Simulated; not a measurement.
# Band edges of GaP (F-43m)

```
CELL_PARAMETERS angstrom
0.00000 2.71926 2.71926
2.71926 0.00000 2.71926
2.71926 2.71926 0.00000
ATOMIC_POSITIONS crystal
Ga 0.00000 0.00000 0.00000
P 0.75000 0.75000 0.75000
```

Computed, not measured; unless marked otherwise by PBEsol, all-electron LAPW, scalar-relativistic. k mesh 8×8×8, fixed occupations, basis error target 1 meV/atom. The cell was relaxed by PAW under this functional.

Extrema are searched on a 12×12×12 mesh and refined by Newton steps; masses come from band slopes 0.005 Å⁻¹ away, 1/m* = (1/ħ²) d²E/dk², negative for holes (the finite step makes the lightest masses up to about 3 % heavy). k is in units of the reciprocal vectors.

**Question.** Where are the band edges, and is the gap direct?

**Answer.** The valence maximum lies at Gamma (0.000, 0.000, 0.000) and the conduction minimum at (0.000, 0.430, 0.430), so the Kohn-Sham gap of 1.455 eV is indirect; the least direct gap on the mesh is 1.800 eV. A further conduction extremum at L (0.000, 0.000, -0.500) lies 0.150 eV from the edge (4 equivalent points). A further conduction extremum at Gamma (0.000, 0.000, 0.000) lies 0.346 eV from the edge (1 equivalent point).

**Question.** What are the electron masses at the edge?

**Answer.** The principal masses are 0.224, 0.224, 1.11 mₑ. One valley has a density-of-states mass (m₁m₂m₃)^(1/3) = 0.382; 6 valleys give N^(2/3) times that, 1.26; the direction-averaged conductivity mass 3/Σ(1/mᵢ) is 0.306 mₑ.

**Question.** Several bands lie at or near the hole edge, or its surface isn't an ellipsoid. What are the masses by direction?

**Answer.** 

```tsv
direction	branch from the edge	its level at the point (eV from the edge)	m*/mₑ
100	1	0.000	-0.37
100	2	0.000	-0.37
100	3	0.000	-0.107
110	1	0.000	-2.73
110	2	0.000	-0.369
110	3	0.000	-0.0859
111	1	0.000	-0.873
111	2	0.000	-0.873
111	3	0.000	-0.0805
11-2	1	0.000	-0.969
11-2	2	0.000	-0.519
11-2	3	0.000	-0.0851
```

**Question.** Along the Cartesian direction 100 the conduction slope is 0.03433 eV·Å one step out. What is it four steps out, and what does that say?

**Answer.** 0.1368 eV·Å, 3.985 times the first; a parabola would give 4, so the band is nearly parabolic here.

**Question.** What electronic dielectric constant and refractive index follow from the same bands (independent particles)?

**Answer.** ε∞ = (11.33, 11.33, 11.33), so n ≈ √ε∞ = 3.37 (mean over directions) well under the gap and the normal reflectivity is ((n − 1)/(n + 1))² = 0.294. With the conductivity mass, a hydrogenic donor screened by ε∞ alone would bind by 13.6 eV × m*/ε∞² = 32 meV; static screening by the ions makes it shallower. Local fields, left out here, lower ε∞ by several per cent.

**Question.** What gap does PAW give in the same cell?

**Answer.** 1.453 eV, -2 meV from the LAPW value.

**Question.** Cells strained by ±0.5 % (all lengths, zz alone, equal engineering shears γ in yz, zx, xy; ions relaxed) give deformation potentials. How do the edge levels move, in eV per unit strain against the centre of the top valence set?

**Answer.** 

```csv
point,k,side,bands,level (eV),d/dlnV,d/dε_zz,d/dγ,split/ε_zz,split/γ
Gamma,0.00 0.00 0.00,valence,3,0.000,0.00,0.00,0.00*,5.69,11.81
Gamma,0.00 0.00 0.00,conduction,1,1.800,-8.20,-8.20,-0.02*,–,–
general,0.00 0.43 0.43,valence,2,-2.649,3.44,1.15,0.00,0.89,12.20
general,0.00 0.43 0.43,conduction,1,1.455,1.79,-1.06,0.00,–,–
general,0.43 0.43 0.00,valence,2,-2.649,3.44,8.00,0.00,0.00,12.20
general,0.43 0.43 0.00,conduction,1,1.455,1.79,7.49,0.00,–,–
L,0.00 -0.50 0.00,valence,2,-1.138,1.48,1.48,-2.50,8.35,6.46
L,0.00 -0.50 0.00,conduction,1,1.605,-3.01,-3.01,-5.02,–,–
L,-0.50 -0.50 -0.50,valence,2,-1.138,1.48,1.48,7.48,8.35,0.00
L,-0.50 -0.50 -0.50,conduction,1,1.605,-3.01,-3.01,15.07,–,–
X,0.50 0.50 0.00,valence,2,-2.733,3.53,8.20,0.00*,0.00,12.28
X,0.50 0.50 0.00,conduction,1,1.502,2.10,6.72,0.01*,–,–
X,0.50 0.00 0.50,valence,2,-2.733,3.53,1.19,0.00*,0.68,12.28
X,0.50 0.00 0.50,conduction,1,1.502,2.10,-0.21,0.01*,–,–
```

For the triplet at Γ the single level moves against the pair by 3bε_zz and by 3√3 d (γ/2), so b = -1.90 eV and d = -4.55 eV.

Sets with another level within 0.15 eV are left out, since it mixes in under strain; the reference set stays in any case. Entries marked * vanish by symmetry to first order; what they show is the residue of the finite step. These cells use a basis error target of 0.5 meV/atom.

Limits of these numbers: no spin-orbit coupling on heavy atoms; semilocal gaps are low, and what follows the gap (onsets, screening, light masses) shifts with it; without spin-orbit coupling, bands that meet at the valence top are not the light and heavy holes of experiment; the frozen-core PAW files of the compared runs were fitted under PBE, their cores solved anew for this functional.

Cost: 12 timed runs behind this (inputs of 2 atoms) took 5.3 to 73 s of wall time each (median 27 s), on one thread of Arm Neoverse V1. Of these: PBEsol band structure, 48 s. Launch command: `dft run input.yaml --threads 1 --pin off --max-ram 3072MiB --backend cpu --events-out ev --progress --plain --runs-dir out`. The hosts were shared with other jobs. The program was a development build.
